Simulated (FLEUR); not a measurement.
# TiSi (Amm2) in FLEUR: further runs, part 2 of 2

FLEUR MaX-R8.1 (later development tree). Earlier steps stand in the parts before.

**5. Single point, PBEsol**

The input, inp.xml:

```xml
<?xml version="1.0" encoding="UTF-8" standalone="no"?>
<fleurInput fleurInputVersion="0.39">
   <comment>
      TiSi                                                                                                
   </comment>
   <calculationSetup>
      <cutoffs Kmax="4.69" Gmax="14.5" GmaxXC="14.5" numbands="0"/>
      <scfLoop itmax="60" minDistance="0.00001" maxIterBroyd="15" imix="Anderson" alpha="0.05" precondParam="0.0" spinf="2.0" sdNocoIR="T"/>
      <coreElectrons ctail="T" frcor="F" kcrel="0" coretail_lmax="0"/>
      <xcFunctional name="PBEs" relativisticCorrections="F"/>
      <magnetism jspins="1"/>
      <soc l_soc="F" theta="0.0" phi="0.0" spav="F"/>
      <expertModes spex="0" secvar="F"/>
      <geometryOptimization l_f="T" forcealpha="1.0" forcemix="BFGS" epsdisp="0.0005" epsforce="0.0002"/>
      <ldaU l_linMix="F" mixParam="0.05" spinf="1.0"/>
   </calculationSetup>
   <cell>
      <bzIntegration valenceElectrons="24.0" mode="hist" fermiSmearingEnergy="0.00183747">
         <kPointListSelection listName="default-1"/>
         <!-- k-points included here -->
         <xi:include xmlns:xi="http://www.w3.org/2001/XInclude" href="kpts.xml"> </xi:include>
      </bzIntegration>
      <!-- symmetry operations included here -->
      <xi:include xmlns:xi="http://www.w3.org/2001/XInclude" href="sym.xml"> </xi:include>
      <bulkLattice scale="1.0">
         <bravaisMatrix>
            <row-1>    7.1789731713230447     0.0000000000000000     0.0000000000000000</row-1>
            <row-2>    0.0000000000000000     3.4141625201364461     4.0430331387853320</row-2>
            <row-3>    0.0000000000000000    -3.4141625201364461     4.0430331387853320</row-3>
         </bravaisMatrix>
      </bulkLattice>
   </cell>
   <atomSpecies>
      <species name="Titanium (Ti)" element="Ti" atomicNumber="22">
         <mtSphere radius="2.36" gridPoints="807" logIncrement="0.015"/>
         <atomicCutoffs lmax="10" lnonsphr="10"/>
         <electronConfig flipSpins="F">
            <coreConfig>(1s1/2) (2s1/2) (2p1/2) (2p3/2)</coreConfig>
            <valenceConfig>(3s1/2) (3p1/2) (3p3/2) (4s1/2) (3d3/2) (3d5/2)</valenceConfig>
            <stateOccupation state="(3d3/2)" spinUp="0.400000" spinDown="0.400000"/>
            <stateOccupation state="(3d5/2)" spinUp="0.600000" spinDown="0.600000"/>
         </electronConfig>
         <energyParameters s="4" p="4" d="3" f="4"/>
         <lo type="SCLO" l="0" n="3" eDeriv="0"/>
         <lo type="SCLO" l="1" n="3" eDeriv="0"/>
         <lo type="SCLO" l="1" n="3" eDeriv="1"/>
         <lo type="SCLO" l="2" n="3" eDeriv="2"/>
         <lo type="SCLO" l="3" n="4" eDeriv="2"/>
      </species>
      <species name="Silicon (Si)" element="Si" atomicNumber="14">
         <mtSphere radius="2.09" gridPoints="711" logIncrement="0.016"/>
         <atomicCutoffs lmax="9" lnonsphr="9"/>
         <electronConfig flipSpins="F">
            <coreConfig>(1s1/2)</coreConfig>
            <valenceConfig>(2s1/2) (2p1/2) (2p3/2) (3s1/2) (3p1/2) (3p3/2)</valenceConfig>
            <stateOccupation state="(3p1/2)" spinUp="0.333333" spinDown="0.333333"/>
            <stateOccupation state="(3p3/2)" spinUp="0.666667" spinDown="0.666667"/>
         </electronConfig>
         <energyParameters s="3" p="3" d="3" f="4"/>
         <lo type="SCLO" l="0" n="2" eDeriv="0"/>
         <lo type="SCLO" l="1" n="2" eDeriv="0"/>
         <lo type="SCLO" l="2" n="3" eDeriv="2"/>
         <lo type="SCLO" l="3" n="4" eDeriv="2"/>
      </species>
   </atomSpecies>
   <atomGroups>
      <atomGroup species="Titanium (Ti)">
         <relPos label="                   1">.0000000000 .0448360000 .0448360000</relPos>
         <force calculate="T" relaxXYZ="TTT"/>
      </atomGroup>
      <atomGroup species="Silicon (Si)">
         <relPos label="                   2">1.000/2.000 -.4433360000 -.4433360000</relPos>
         <force calculate="T" relaxXYZ="TTT"/>
      </atomGroup>
   </atomGroups>
   <output dos="F" band="F" slice="F">
      <checks vchk="F" cdinf="F"/>
      <bandDOS minEnergy="-.5*Htr" maxEnergy="0.5*Htr" sigma="0.015" storeEVData="T"/>
      <vacuumDOS vacdos="F" integ="F" star="F" nstars="0" locx1="0.0" locy1="0.0" locx2="0.0" locy2="0.0" nstm="0" tworkf="0.0"/>
      <unfoldingBand unfoldBand="F" supercellX="1" supercellY="1" supercellZ="1"/>
      <plotting iplot="0" polar="F">
         <plot TwoD="T" vec1="  1.0  0.0  0.0" vec2="  0.0  1.0  0.0" vec3="  0.0  0.0  1.0" zero="  0.0  0.0  0.0" file="plot"/>
      </plotting>
      <chargeDensitySlicing numkpt="0" minEigenval="0.0" maxEigenval="0.0" nnne="0" pallst="F"/>
      <specialOutput eonly="F"/>
      <moessbauerParams electricFieldGradient="T" isomerShift="T" coreHyperfine="T" valenceHyperfine="T"/>
      <magneticCircularDichroism mcd="F" energyLo="-10.0" energyUp="0.0"/>
   </output>
  <!-- We include the file relax.xml here to enable relaxations (see documentation) -->
  <xi:include xmlns:xi="http://www.w3.org/2001/XInclude" href="relax.xml"> <xi:fallback/> </xi:include>
</fleurInput>
```

The input, crystal.txt:

```
TiSi
&input cartesian=F /
3.7989490000  0.0000000000  0.0000000000
0.0000000000  1.8066970000  2.1394810000
0.0000000000  -1.8066970000  2.1394810000
1.8897261246
1.0 1.0 1.0

2
22 0.0000000000  0.0448360000  0.0448360000
14 0.5000000000  0.5566640000  0.5566640000

&kpt div1=7 div2=10 div3=10 gamma=T /
```

Started as:

```sh
$ inpgen -f crystal.txt -profile fastHighL
$ # inp.xml edited to the form shown
$ fleur_MPI
```

Run time: 3.5 min. Hardware: 1 thread of AMD EPYC 9R45 (Zen 5), shared host; peak memory 0.11 GiB.

The run converged. Its results:

```yaml
Free_energy: -31087.0305 eV
Largest_force: 0.042 eV/Å
Band_gap_on_the_k_mesh: none (metal or under the smearing width)
Valence_electrons_inside_the_program's_atomic_spheres: Ti 10.41; Si 9.96 (radii Ti 2.36, Si 2.09 bohr)
```

Forces on the atoms (eV/Å):
```
Ti   0.000  0.000  0.042
Si   0.000  0.000 -0.042
```

Levels at points of the mesh, in eV from the Fermi level:
```tsv
k point	band 10	band 11	band 12	band 13	band 14	band 15
(0.00, 0.00, 0.00)	-2.34	-1.55	-1.02	1.68	2.39	2.86
(0.00, 0.00, 0.50)	-6.23	-2.76	-0.82	1.75	2.34	4.29
(0.00, 0.50, 0.50)	-3.75	-1.30	-1.24	-0.81	-0.21	2.98
```

Core levels (eV from the Fermi level):
```
atom                                                   levels
1 Ti  1s1/2 -4856.0, 2s1/2 -530.1, 2p1/2 -441.6, 2p3/2 -435.9
2 Si                                            1s1/2 -1776.7
```

**6. Single point, PBEsol (atoms moved at random, drawn with an rms of 0.05 Å)**

inp.xml, as its differences from that of step 5:

```diff
@@ -34,3 +34,3 @@
       <species name="Titanium (Ti)" element="Ti" atomicNumber="22">
-         <mtSphere radius="2.36" gridPoints="807" logIncrement="0.015"/>
+         <mtSphere radius="2.36" gridPoints="803" logIncrement="0.015"/>
          <atomicCutoffs lmax="10" lnonsphr="10"/>
@@ -50,3 +50,3 @@
       <species name="Silicon (Si)" element="Si" atomicNumber="14">
-         <mtSphere radius="2.09" gridPoints="711" logIncrement="0.016"/>
+         <mtSphere radius="2.09" gridPoints="707" logIncrement="0.016"/>
          <atomicCutoffs lmax="9" lnonsphr="9"/>
@@ -67,3 +67,3 @@
       <atomGroup species="Titanium (Ti)">
-         <relPos label="                   1">.0000000000 .0448360000 .0448360000</relPos>
+         <relPos label="                   1">.0018420000 .0452910000 .0594410000</relPos>
          <force calculate="T" relaxXYZ="TTT"/>
@@ -71,3 +71,3 @@
       <atomGroup species="Silicon (Si)">
-         <relPos label="                   2">1.000/2.000 -.4433360000 -.4433360000</relPos>
+         <relPos label="                   2">-.4970380000 -.4441460000 -.4343750000</relPos>
          <force calculate="T" relaxXYZ="TTT"/>
```

crystal.txt, as its differences from that of step 5:

```diff
@@ -9,4 +9,4 @@
 2
-22 0.0000000000  0.0448360000  0.0448360000
-14 0.5000000000  0.5566640000  0.5566640000
+22 0.0018420000  0.0452910000  0.0594410000
+14 0.5029620000  0.5558540000  0.5656250000
```

Potentials or basis: all-electron, FLAPW.

Started as:

```sh
$ inpgen -f crystal.txt -profile fastHighL
$ # inp.xml edited to the form shown
$ fleur_MPI
```

The log of the run:

```text
Welcome to FLEUR        (www.flapw.de)
      MaX-Release 8.1          (www.max-centre.eu)

 ========== k-point set info ==========
 Selected k-point list: default-1
 k-point list type: mesh
 7 x 10 x 10
 Number of k points: 352

 ------------Calculation Setup---------------------------
 Number of MPI-tasks      :            1
 Number of PE/node        :            1
 Number of OMP-threads    :            1
 Most efficient MPI parallelization for:
           1           2           4           8          11          16          22          32          44          88         176         352
 Additional eigenvalue parallelization possible
 Number of basis functions:          430
 Approximate size of matrices (H+S) per k-point:         0.006 GB
 --------------------------------------------------------
 Iteration:     1   Distance:       7.61987452 me/bohr^3
 Iteration:     2   Distance:       7.07484216 me/bohr^3
 Iteration:     3   Distance:       3.27009739 me/bohr^3
 Iteration:     4   Distance:       1.76824789 me/bohr^3
 Iteration:     5   Distance:       1.25931927 me/bohr^3
 Iteration:     6   Distance:       0.34230724 me/bohr^3
 Iteration:     7   Distance:       0.35197820 me/bohr^3
 Iteration:     8   Distance:       0.02626241 me/bohr^3
 Iteration:     9   Distance:       0.02101378 me/bohr^3
 Iteration:    10   Distance:       0.01603342 me/bohr^3
 Iteration:    11   Distance:       0.00270444 me/bohr^3
 Iteration:    12   Distance:       0.00235057 me/bohr^3
 Iteration:    13   Distance:       0.00015346 me/bohr^3
 Iteration:    14   Distance:       0.00008420 me/bohr^3
 Iteration:    15   Distance:       0.00003511 me/bohr^3
 Iteration:    16   Distance:       0.00003036 me/bohr^3
 Iteration:    17   Distance:       0.00001542 me/bohr^3
 Iteration:    18   Distance:       0.00000438 me/bohr^3
 Reset of history

 ********************************************************************
 Run finished successfully
 Stop message:
   Structural relaxation: new displacements generated
 ********************************************************************
```

Run time: 13 min. Hardware: 1 thread of AMD EPYC 9R45 (Zen 5), shared host; peak memory 0.23 GiB.

Results:

- Free energy: -31087.0308 eV
- Largest force: 0.067 eV/Å
- Band gap on the k mesh: none (metal or under the smearing width)
- Valence electrons inside the program's atomic spheres: Ti 10.41; Si 9.96 (radii Ti 2.36, Si 2.09 bohr)

Forces on the atoms (eV/Å):
```
Ti   0.035  0.049  0.029
Si  -0.035 -0.049 -0.029
```

Core levels (eV from the Fermi level):
```csv
atom,levels
1 Ti,"1s1/2 -4856.0, 2s1/2 -530.1, 2p1/2 -441.6, 2p3/2 -435.9"
2 Si,1s1/2 -1776.7
```

**7. The runs side by side**

| level | U | cell | k mesh | gmax | muffin-tin radii | local orbitals a species | max iterations | mixer history | kmax | gap on the mesh (eV) | largest force (eV/Å) |
| --- | --- | --- | --- | --- | --- | --- | --- | --- | --- | --- | --- |
| PBEsol+U | Ti d U = 4 eV | as given | 6 × 8 × 8 | 14.3 1/bohr | Ti 2.41, Si 2.13 bohr | Ti 4, Si 4 | 100 | 50 | 4.6 1/bohr | none | - |
| PBEsol+U | Ti d U = 5 eV | as given | 6 × 8 × 8 | 14.3 1/bohr | Ti 2.41, Si 2.13 bohr | Ti 4, Si 4 | 100 | 50 | 4.6 1/bohr | none | - |
| PBEsol+U | Ti d U = 6 eV | as given | 6 × 8 × 8 | 14.3 1/bohr | Ti 2.41, Si 2.13 bohr | Ti 4, Si 4 | 100 | 50 | 4.6 1/bohr | none | - |
| PBEsol | - | as given | 7 × 10 × 10 | 14.5 1/bohr | Ti 2.36, Si 2.09 bohr | Ti 5, Si 4 | 60 | 15 | 4.69 1/bohr | none | 0.04 |
| PBEsol | - | atoms moved at random, drawn with an rms of 0.05 Å | 7 × 10 × 10 | 14.5 1/bohr | Ti 2.36, Si 2.09 bohr | Ti 5, Si 4 | 60 | 15 | 4.69 1/bohr | none | 0.07 |

Alike in all rows: task single point; potentials or basis all-electron, FLAPW; no spin polarisation; smearing fermi-dirac 0.05 eV.

Every run on the cell as given and a fine mesh finds a metal.

Caveats: U without spin polarisation on a metal has little footing (some runs); the U is typed as a test and isn't derived for this compound (some runs).

Compare energies only between runs with the same functional and basis.
